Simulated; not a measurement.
# MnS: checking an input

We look at MnS: an experimental structure (space group Fm-3m), with 2 atoms per cell. Source: COD entry 1538620, which need not be the ambient phase.

The calculation used DFT, PBE+U, PAW, plane waves, scalar-relativistic (development build ahead of 0.2.0).

```yaml
crystal:
  lattice:
    - [0.0, 2.6045, 2.6045]
    - [2.6045, 0.0, 2.6045]
    - [2.6045, 2.6045, 0.0]
  atoms:
    - { symbol: S, position: [0.5, 0.5, 0.5] }
    - { symbol: Mn, position: [0.0, 0.0, 0.0], spin: 4.5 }
magnetization:
  spin_polarized: true
hamiltonian:
  xc: pbe
  pseudopotentials: { kind: paw }
  hubbard: { sites: [{ species: Mn, l: d, u_eff: 4.3 }] }
basis:
  ecutwfc: 420
kpoints:
  mp_grid: { grid: [7, 7, 7] }
scf:
  occupations: { method: fermi_dirac, width: 0.02 }
  lower_state_search: "off"
  n_extra_bands: 0
  max_iter: 100
output:
  forces: true
  stress: true
```

Gaps of semilocal functionals run low against measured ones. With one magnetic atom in the cell its copies can only be parallel; orders in a larger cell may lie lower. Only one magnetic start was run, with no search, so the state need not be the lowest.

Launched as:
```sh
dft run input.yaml --threads 2 --pin off --max-ram 5120MiB --backend cpu --events-out ev --progress --plain --runs-dir out
```

Machine: 2 threads of Arm Neoverse V1, with other jobs on the host.

Task: Does the program run this input?

Result: No, it refuses it: inconsistent input (scf.n_extra_bands): n_bands = 11 cannot host the net starting moment |Σ_I m_I| = 4.5000 μB: with N_el = 21 the majority spin channel must hold (N_el + |M|)/2 = 12.7500 electrons at no more than one per band — at least 13 bands (11 bands cap the reachable moment at 2·n_bands − N_el = 1.0000 μB) [...]

Task: What has to change?

Result: The setting at fault is “0 bands beyond the filled ones”: with Fermi–Dirac smearing of 0.02 eV and the automatic number of bands the same cell converges in 8 iterations, spin-polarised, site moments Mn2 4.51 μB, total 5.00 μB per cell, a gap of 1.17 eV on the k-mesh. Changes that cure it: 12 bands beyond the filled ones (8 iterations).
